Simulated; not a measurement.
A crystal relaxed with r2SCAN+rVV10 in a plane-wave code has space group P4/mmm (No. 123) and a = 3.817 Å, c = 8.844 Å.

```
atom  site       x       y       z
  Lu    1a  0.0000  0.0000  0.0000
  Xx    2h  0.5000  0.5000  0.7214
  Cl    1b  0.0000  0.0000  0.5000
   O    4i  0.5000  0.0000  0.8484
```

The r2SCAN gap is indirect, 1.79 eV (M to Γ), below the direct gap of 2.05 eV at Γ. The HSE06 gap is indirect, 2.45 eV (R to Γ), below the direct gap of 2.72 eV at Γ. Meshes: r2SCAN 6×6×4, HSE06 4×4×2. r2SCAN's ε∞ is 5.4 along x and y, 4.8 along z.

**Question.** Which element is Xx?
A. P
B. N
C. Bi
D. As

**Answer.** C. Xx is Bi: an 8-atom cell of LuBi2O4Cl started from a crystallographic database. Around Lu lie 8 O at 2.33 Å; around Bi lie 4 O at 2.21 Å and 4 Cl at 3.33 Å; around Cl lie 8 Bi at 3.33 Å; around O lie 2 Bi at 2.21 Å and 2 Lu at 2.33 Å.

The values are computed, spin-unpolarised, and not measurements.

Spin-orbit coupling is left out; in compounds of Pb, Bi, Tl or Hg it can lower a gap by up to about 1 eV, split its edges or invert the bands.

The meshes of the hybrids are coarse, so their gaps aren't converged to the digits shown.

Time and hardware: 8 timed runs behind this (inputs of 8 atoms) needed 2.4 to 69 s of wall time each (median 22 s), on 4 threads of Intel Xeon 6975P-C (Granite Rapids). For example: r2SCAN single point, 5 s; r2SCAN+rVV10 relaxation, 30 s; HSE06 single point, 36 s. This isn't a like-for-like benchmark. The hosts were shared, so the times are rough. The program was a development build.
